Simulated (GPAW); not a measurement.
RbAu:

```xyz
2
Lattice="4.0980 0.0000 0.0000 0.0000 4.0980 0.0000 0.0000 0.0000 4.0980" Properties=species:S:1:pos:R:3 pbc="T T T"
Au    0.0000    0.0000    0.0000
Rb    2.0490    2.0490    2.0490
```

- Program: GPAW 26.7.0
- Task: relaxation of cell and atoms
- Functional: PBEsol
- Potentials or basis: PAW data sets generated in the run's folder for this functional
- Cutoff: 600 eV
- Basis: pw
- k mesh: 7 × 7 × 7
- Occupations: fermi-dirac, width 0.05 eV
- Spin: no spin polarisation

At the start: pressure -0.7 GPa; volume 34.41 Å³/atom.

Task: Where does the relaxation end?

Result: Over 3 steps the energy falls by 3.8 meV/atom and the volume is 32.55 Å³/atom (-5.4 %); space group Pm-3m (No. 221, to 0.05 Å).

The path:
```
step  energy change (eV)  largest force (eV/Å)  pressure (GPa)  volume (Å³)
   1              0.0000                0.0000           -0.73        68.82
   2             -0.0010                0.0000           -0.69        68.59
   3             -0.0075                0.0000            0.07        65.10
```

Final structure:
```
Au Rb
1.0
     4.02286    0.00000    0.00000
     0.00000    4.02286    0.00000
     0.00000    0.00000    4.02286
Au Rb
1 1
Direct
  0.00000 0.00000 0.00000
  0.50000 0.50000 0.50000
```

Caveat: with these Cu and Au data sets, volumes or pressures lay over 1.5 % or 2 GPa off other programs in two to four cells of ten; the real-space grid changes only in steps as the cell moves.

The PBEsol cell relaxation behind this (2 atoms in its input) needed 46 s (wall time) on one thread of Arm Neoverse V1. The host was shared, so the time is rough.
